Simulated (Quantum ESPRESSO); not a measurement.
Runs of Quantum ESPRESSO 7.5 on SnS2 (Berndtite-2T). The structure is trigonal, space group P-3m1 (No. 164). Conventional cell: a = 3.639 Å, b = 3.639 Å, c = 5.868 Å, α = 90.00°, β = 90.00°, γ = 120.00°. Sn (site symmetry -3m) is surrounded by 6 S at 2.56 Å. S (site symmetry 3m) is surrounded by 3 Sn at 2.56 Å. 

| level | potentials or basis | form of the LDA correlation | pressure (GPa) | largest force (eV/Å) |
| --- | --- | --- | --- | --- |
| LDA | GBRV 1.5 LDA | PZ81 | -0.3 | (c) |
| WC | GBRV 1.5 PBE | - | 1.8 | (b) |
| AM05 | GBRV 1.5 PBE | - | (a) | 0.02 |
| BLYP | GBRV 1.5 PBE | - | 9.1 | 0.49 |

Alike in all rows: task dielectric tensor; no spin polarisation; cell as given; k mesh 4 × 4 × 2, shifted; cutoff (eV) 925; smearing fermi-dirac 0.05 eV; the mesh is coarse, so values aren't converged.

Task: Estimate the missing entries.

Result: (a) 1.9; (b) 0.10; (c) 0.04.

Caveats: all runs use coarse meshes; the potentials were made for another functional, which shifts forces and pressure (some runs); this functional lacks dispersion, which binds the layers, so the pressure and a relaxed spacing across them are unreliable (some runs); the cell is more than 3 GPa from zero pressure, which shifts response properties (some runs).

Runs at the PBE level aren't shown here.

Run times: 4 timed runs behind this (inputs of 3 atoms) took 5.7 to 11 min of wall time each, on one thread of Intel Xeon at 2.5 GHz (Skylake/Cascade Lake). The hosts were shared, so the times are rough.
